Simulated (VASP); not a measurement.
# WS₂: density of states

WS₂, P6_3/mmc (no. 194), 6 atoms in the cell. AM05; PAW potentials W_sv, S (PBE set).

## Input

INCAR.step1:
```
SYSTEM = WS2
GGA      = AM             ! functional
ISMEAR   = 0              ! smearing method
SIGMA    = 0.03           ! smearing width, eV
LWAVE    = .FALSE.        ! write WAVECAR
LCHARG   = .TRUE.         ! write CHGCAR
NBANDS   = 50             ! bands
PREC     = Accurate       ! precision mode
LASPH    = .TRUE.         ! aspherical terms in the spheres
LREAL    = .FALSE.        ! projectors in reciprocal space
ALGO     = Normal         ! electronic algorithm
EDIFF    = 1E-6           ! SCF threshold, eV
NELM     = 120            ! most SCF steps
GGA_COMPAT= .FALSE.      
ENCUT    = 520            ! plane-wave cutoff, eV
EFERMI   = MIDGAP       
LMAXMIX  = 4              ! l up to which the mixer works
KPAR     = 4             
```

INCAR.step2, as INCAR.step1 but for:
```
- ISMEAR = 0
- SIGMA = 0.03
- LCHARG = .TRUE.
+ ISMEAR = -5
+ LCHARG = .FALSE.
+ NEDOS = 4001
+ LORBIT = 11
+ EMIN = -6.3501
+ EMAX = 15.6499
+ ICHARG = 11
```

KPOINTS.step1:
```
k-points
0
Gamma
  8 8 2
```

KPOINTS.step2:
```
Automatic mesh
0
Gamma
  23 23 6
  0 0 0
```

POSCAR:
```
WS2
1.0
    3.1800000000      0.0000000000      0.0000000000
   -1.5900000000      2.7539607840      0.0000000000
    0.0000000000      0.0000000000     12.5000000000
W S
2 4
Direct
    0.6666666667      0.3333333333      0.7500000000
    0.3333333333      0.6666666667      0.2500000000
    0.6666666667      0.3333333333      0.3750000000
    0.3333333333      0.6666666667      0.8750000000
    0.6666666667      0.3333333333      0.1250000000
    0.3333333333      0.6666666667      0.6250000000
```

Commands (each step's output is kept before the next begins):
```
cat potpaw_PBE.64/W_sv/POTCAR potpaw_PBE.64/S/POTCAR > POTCAR
cp INCAR.step1 INCAR
cp KPOINTS.step1 KPOINTS
mpirun -np 4 vasp_std > vasp.out
cp INCAR.step2 INCAR
cp KPOINTS.step2 KPOINTS
mpirun -np 4 vasp_std > vasp.out
```

## Result

- Gap on the mesh (eV): 1.048
- Fermi level (eV): 7.576

Limits: Spin-orbit coupling is off, though it shifts bands of the heavy elements by a tenth of an eV to more than one.

VASP 6.6.1 took 223 s on 4 cores (AMD EPYC 7R43 (Zen 3)), a shared host.
